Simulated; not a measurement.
RbAu: the effect of functional

The system is RbAu.

```xyz
2
Lattice="4.0143 0.0000 0.0000 0.0000 4.0143 0.0000 0.0000 0.0000 4.0143" Properties=species:S:1:pos:R:3 pbc="T T T"
Au    0.0000    0.0000    0.0000
Rb    2.0072    2.0072    2.0072
```

The cell isn't the ideal one: volume scaled by 0.94.

Alike in all runs:

```yaml
Program: an electronic-structure code
Task: single point
Potentials_or_basis: all-electron LAPW, scalar-relativistic
Basis_error_allowed: 0.001 eV/atom
k_mesh: 7 × 7 × 7
Occupations: fermi-dirac, width 0.05 eV
Spin: no spin polarisation
```

| functional | cutoff | gap on the mesh (eV) | pressure (GPa) |
| --- | --- | --- | --- |
| LDA | 138 eV (chosen from the basis error) | 1.00 | -1.6 |
| PBEsol | 137 eV (chosen from the basis error) | 1.01 | 0.1 |
| r2SCAN | 137 eV (chosen from the basis error) | ? | ? |

Q: What does the run with functional r2SCAN give?

A: gap on the mesh 1.32 eV; pressure 1.1 GPa.

Caveats: spin-orbit coupling is left out, which moves the levels of the heavy elements; an odd mesh through Γ misses points on the zone boundary, where band edges often lie.

Wall-clock times with 2 atoms in the input: LDA single point, 6.7 s; PBEsol single point, 8.2 s; r2SCAN single point, 10 s. They ran on one thread of Intel Xeon at 2.7 GHz. The times give a sense of scale, and aren't a controlled comparison. The hosts were shared, and the program was a development build.
